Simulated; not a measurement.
Input for the program (plane-wave DFT, PAW):

```yaml
crystal:
  lattice:
    - [3.2253375931, 0.0, 0.0]
    - [0.0, 3.2253375931, 0.0]
    - [0.0, 0.0, 3.2253375931]
  atoms:
    - { symbol: Ti, position: [0.5, 0.5, 0.5] }
    - { symbol: Os, position: [0.0, 0.0, 0.0] }
basis:
  ecutwfc: 420
kpoints:
  mp_grid: { grid: [14, 14, 14] }
hamiltonian:
  xc: pbesol
scf:
  occupations: { method: gaussian, width: 0.1 }
output:
  forces: true
  stress: true
  eigenvalues: true
```

It can be run as
```bash
dft run input.yaml --threads 1 --pin off --backend cpu --events-out ev --progress --plain --runs-dir out  # memory cap (--max-ram) not shown
```

Level of theory: DFT PBEsol, scalar-relativistic, plane waves, PAW.

From the run's log, abridged (iterations and final results):

```
SCF iter   1: F=—  HF=-13725.857727 eV  |F-HF|=—  |Δ(HF+E_count)|=         —  Δρ=9.33e-3  dr2=4.24e-2  ethr=1.77e-3  ⟨swp⟩=4.1  Hψ=8308  notcnv=0
SCF iter   2: F=—  HF=-13725.855334 eV  |F-HF|=—  |Δ(HF+E_count)|=   2.39e-3  Δρ=5.97e-3  dr2=2.00e-2  ethr=1.51e-4  ⟨swp⟩=1.7  Hψ=3270  notcnv=0  defer=2
SCF iter   3: F=—  HF=-13725.853445 eV  |F-HF|=—  |Δ(HF+E_count)|=   1.89e-3  Δρ=9.42e-4  dr2=2.96e-4  ethr=7.14e-5  ⟨swp⟩=2.0  Hψ=2347  notcnv=0  defer=2
SCF iter   4: F=—  HF=-13725.853348 eV  |F-HF|=—  |Δ(HF+E_count)|=   9.69e-5  Δρ=2.06e-4  dr2=8.32e-6  ethr=1.06e-6  ⟨swp⟩=2.1  Hψ=3538  notcnv=0  defer=2
SCF iter   5: F=—  HF=-13725.853329 eV  |F-HF|=—  |Δ(HF+E_count)|=   1.84e-5  Δρ=4.01e-5  dr2=2.42e-7  ethr=2.97e-8  ⟨swp⟩=2.0  Hψ=3247  notcnv=0  defer=2
SCF iter   6: F=-13725.853330 eV  HF=-13725.853330 eV  |F-HF|=7.17e-10  |Δ(HF+E_count)|=   1.25e-7  Δρ=4.08e-6  dr2=3.85e-9  ethr=3.57e-10  ⟨swp⟩=4.9  Hψ=8229  notcnv=0
SCF 1 converged in 6 iterations: F = -13725.853330 eV  dr2 = 3.85e-9
SCF converged after 6 iterations
Free energy (F): -13725.853330 eV
Harris-Foulkes:  -13725.853330 eV  (|F-HF|=7.17e-10)
Internal energy: -13725.851786 eV  (E = F + TS)
E sigma→0 (E₀):  -13725.852558 eV
Entropy (-TS):   -0.001544 eV (-0.772 meV/atom)
Fermi energy:    17.052021 eV
--- Per-component energies (eV) ---
  E_band       = -310.957308
  E_kinetic    = 827.224795
  E_local      = -1796.261803  (includes V_loc(G=0)·N_el)
  E_nonlocal   = 7.474799
  E_hartree    = 716.203238
  E_xc         = -359.635807
  E_vxc        = -402.210501  (∫ρ·V_xc dr)
  E_paw        = -9900.386637  (= ΣΔE_a)
  E_vpaw       = -379.588211  (= ΣTr[D̂ρ^β])
  E_aug_tail   = 0.000052  (compensation charges beyond the density's cutoff)
  E_ewald      = -3220.857739
  E_core_change = 0.387317  (= ΣΔE_core)
  E_smearing   = -0.001544  (= −TS)
--- Forces (eV/Å), atoms counted from 1 ---
  atom   1  Ti     0.00000000     0.00000000     0.00000000
  atom   2  Os     0.00000000     0.00000000     0.00000000
--- Stress (GPa, compression-positive) ---
      -29.610889       0.000000       0.000000
        0.000000     -29.610889       0.000000
        0.000000       0.000000     -29.610889
  P = ⅓ Tr σ = -29.6109 GPa (-296.109 kbar)
--- Band table (eV; the first three rows and the last of 120) ---
  k-point 0: bands = ["-68.7526", "-39.9439", "-28.0858", "-28.0858", "-28.0858", "-16.1938", "-16.1938", "-16.1938", "9.2488", "12.7417", "12.7417", "15.9763", "15.9763", "15.9763", "18.6593", "18.6593", "20.1290", "20.1290"]
  k-point 1: bands = ["-68.7525", "-39.9434", "-28.0898", "-28.0853", "-28.0853", "-16.2012", "-16.1937", "-16.1937", "9.3461", "12.7873", "12.8070", "15.9586", "15.9586", "16.0106", "18.5729", "18.6901", "19.9331", "19.9331"]
  k-point 2: bands = ["-68.7521", "-39.9421", "-28.1013", "-28.0840", "-28.0840", "-16.2220", "-16.1935", "-16.1935", "9.6307", "12.9215", "12.9920", "15.9107", "15.9107", "16.1116", "18.3255", "18.7746", "19.4673", "19.4673"]
  k-point 119: bands = ["-68.7448", "-39.9095", "-28.1555", "-28.1555", "-28.1555", "-16.3116", "-16.3116", "-16.3116", "13.9055", "13.9055", "13.9055", "15.7719", "15.7719", "15.7719", "18.1082", "18.1082", "19.6037", "19.6037"]
```

Self-consistency was reached.

Spin–orbit coupling is left out, which can shift energies with elements as heavy as these.

Timing: the PBEsol single point behind this (2 atoms in its input) took 6.3 s (wall time) on one thread (processor not recorded). The program was a development build.
